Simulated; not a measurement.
MnI2: the effect of functional

The system is MnI2.

```
CELL_PARAMETERS angstrom
4.18755 0.00000 0.00000
-2.09378 3.62653 0.00000
0.00000 0.00000 6.86517
ATOMIC_POSITIONS crystal
I 0.66667 0.33333 0.75000
I 0.33333 0.66667 0.25000
Mn 0.00000 0.00000 0.00000
```

The cell isn't the ideal one: volume scaled by 1.02.

Alike in all runs:

| Quantity | Value |
| --- | --- |
| Program | unnamed code |
| Task | single point |
| Potentials or basis | all-electron LAPW, scalar-relativistic |
| Basis error allowed | 0.002 eV/atom |
| k mesh | 7 × 7 × 4 |
| Occupations | fermi-dirac, width 0.05 eV |
| Spin | collinear spin, ferromagnetic start |
| Starting moments | [0.0, 0.0, 4.0] μB |

```tsv
functional	cutoff	gap on the mesh (eV)	pressure (GPa)	largest force (eV/Å)
LDA	187 eV (chosen from the basis error)	?	?	?
PBEsol	187 eV (chosen from the basis error)	1.18	-3.0	0.61
r2SCAN	186 eV (chosen from the basis error)	2.20	-1.2	0.45
```

Task: What does the run with functional LDA give?

Result: gap on the mesh 0.95 eV; pressure -4.4 GPa; largest force 0.73 eV/Å.

Caveats: spin-orbit coupling is left out, which moves the levels of the heavy elements; an odd mesh through Γ misses points on the zone boundary, where band edges often lie; the cell's inner coordinates are idealised or old, which leaves forces on the atoms; this functional lacks dispersion, which binds the layers, so the pressure and a relaxed spacing across them are unreliable (some runs).

Wall times with 3 atoms in the input: LDA single point, 13 s; PBEsol single point, 15 s; r2SCAN single point, 16 s. They ran on 4 threads of Intel Xeon Platinum 8259CL (Skylake/Cascade Lake). Launch command: `dft run input.yaml --threads 4 --pin off --max-ram 12288MiB --backend cpu --events-out ev --progress --plain --runs-dir out`. The times give a sense of scale, and aren't a controlled comparison. The hosts were shared, and the program was a development build.
